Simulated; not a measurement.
YSi:

```
CELL_PARAMETERS angstrom
2.14330 -5.28377 0.00000
2.14330 5.28377 0.00000
0.00000 0.00000 3.83365
ATOMIC_POSITIONS crystal
Y 0.85937 0.14063 0.25000
Y 0.14063 0.85937 0.75000
Si 0.57552 0.42448 0.25000
Si 0.42448 0.57552 0.75000
```

The cell is a database's computed one.

Base run:

| Property | Result |
| --- | --- |
| Program | unnamed code |
| Functional | revPBE |
| Potentials or basis | built-in PAW |
| Cutoff | 420 eV (not typed: the program's choice for these potentials) |
| k mesh | 7 × 7 × 7 |
| Occupations | fermi-dirac, width 0.05 eV |
| Spin | no spin polarisation |

Its results: band gap on the k mesh none (metal or under the smearing width); pressure 1.4 GPa; largest force 0.047 eV/Å.

Q: After a change of settings the same cell gave: band gap on the k mesh none (metal or under the smearing width); pressure 3.4 GPa; largest force 0.212 eV/Å. Which change was it?
A. functional from revPBE to BLYP
B. functional from revPBE to RPBE
C. functional from revPBE to PBEsol

A: A.

Caveats: the PAW data sets come from PBE, with cores solved anew for the run's functional, which leaves a small shift of forces and pressure.

Runs at the PBE level aren't shown here.

Wall-clock times with 4 atoms in the input: PBEsol band structure, 4.7 s; RPBE band structure, 4.8 s; BLYP band structure, 4.9 s; revPBE band structure, 6 s. They ran on 2 threads of Intel Xeon Platinum 8488C (Sapphire Rapids). Each time covers all that its run computed. The hosts were shared, so the times are rough. The program was a development build.
